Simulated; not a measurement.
**Two inputs for AlHO₂**

This input was run with an electronic-structure code:

```yaml
crystal:
  lattice:
    - [9.34, 0.0, 0.0]
    - [0.0, 2.82, 0.0]
    - [0.0, 0.0, 4.335]
  atoms:
    - { symbol: Al, position: [0.8582166159, 0.25, 0.04888739] }
    - { symbol: Al, position: [0.1417833841, 0.75, 0.95111261] }
    - { symbol: Al, position: [0.6417833841, 0.75, 0.54888739] }
    - { symbol: Al, position: [0.3582166159, 0.25, 0.45111261] }
    - { symbol: H, position: [0.0943399718, 0.25, 0.4205245828] }
    - { symbol: H, position: [0.9056600282, 0.75, 0.5794754172] }
    - { symbol: H, position: [0.4056600282, 0.75, 0.9205245828] }
    - { symbol: H, position: [0.5943399718, 0.25, 0.0794754172] }
    - { symbol: O, position: [0.1959702878, 0.25, 0.6994299758] }
    - { symbol: O, position: [0.8040297122, 0.75, 0.3005700242] }
    - { symbol: O, position: [0.3040297122, 0.75, 0.1994299758] }
    - { symbol: O, position: [0.6959702878, 0.25, 0.8005700242] }
    - { symbol: O, position: [0.0549957105, 0.25, 0.2004487853] }
    - { symbol: O, position: [0.9450042895, 0.75, 0.7995512147] }
    - { symbol: O, position: [0.4450042895, 0.75, 0.7004487853] }
    - { symbol: O, position: [0.5549957105, 0.25, 0.2995512147] }
kpoints:
  mp_grid: { grid: [4, 12, 8] }
scf:
  occupations: { method: fermi_dirac, width: 0.02 }
  lower_state_search: standard
hamiltonian:
  xc: pbe
  pseudopotentials: { kind: paw }
output:
  forces: true
  stress: true
  populations: true
  efg:
    quadrupole_moments_barn: { Al: 0.1466, H: 0.00285783, O: -0.02558 }
    contact_densities: true
```

It converged. Of its output the block on the nuclei alone is shown, without the SCF iterations, energies, forces and stress (one atom of each set):

```
--- PAW observables at the nuclei: V_zz in 10²¹ V/m², potentials from the cell's mean, atoms counted from 1 ---
  atom   1  Al V_zz =    +0.645902   η = 0.7091   by run symmetry: allowed   C_q = +2.2896 MHz
            electrostatic potential = -1230.019395 V   contact ρ = 10078.454094 e/Å³
  atom   5  H  V_zz =    +2.139037   η = 0.0231   by run symmetry: allowed   C_q = +0.1478 MHz
            electrostatic potential = -40.802453 V   contact ρ = 2.626991 e/Å³
  atom   9  O  V_zz =    -2.476864   η = 0.6170   by run symmetry: allowed   C_q = +1.5320 MHz
            electrostatic potential = -624.058709 V   contact ρ = 2154.363091 e/Å³
  atom  13  O  V_zz =    +7.369922   η = 0.1138   by run symmetry: allowed   C_q = -4.5585 MHz
            electrostatic potential = -623.137694 V   contact ρ = 2154.078439 e/Å³
```

Problem. Can these gradients be trusted, and how do they compare with a run on standard settings?

Solution. They agree with the standard run. Against the standard input the change is `kpoints.mp_grid.grid`: [3, 8, 5] → [4, 12, 8]; `scf.lower_state_search`: not typed → standard. A site carries the number of its first atom; V_zz in 10²¹ V/m².

```json
{"site": "Al", "atom": "1", "V_zz standard": "0.65", "η standard": "0.71", "V_zz here": "0.65", "η here": "0.71"}
{"site": "H", "atom": "5", "V_zz standard": "2.14", "η standard": "0.02", "V_zz here": "2.14", "η here": "0.02"}
{"site": "O9", "atom": "9", "V_zz standard": "-2.48", "η standard": "0.62", "V_zz here": "-2.48", "η here": "0.62"}
{"site": "O13", "atom": "13", "V_zz standard": "7.37", "η standard": "0.11", "V_zz here": "7.37", "η here": "0.11"}
```

All printed values agree.

On the reference run: At this cell the PBE pressure is 10 GPa, so with PBE the cell would grow if it were relaxed. The entry's cell may itself be off. The entry's hydrogen positions were far off; the other atoms hardly move on relaxation.

Of two timed runs behind this (inputs of 16 atoms), the shorter took 19 s of wall time and the longer 29 s, on one thread of Intel Xeon 6975P-C (Granite Rapids). Launch command: `dft run input.yaml --threads 1 --pin off --max-ram 2560MiB --backend cpu --events-out ev --progress --plain --runs-dir out`. The hosts were shared with other jobs. The program was a development build.
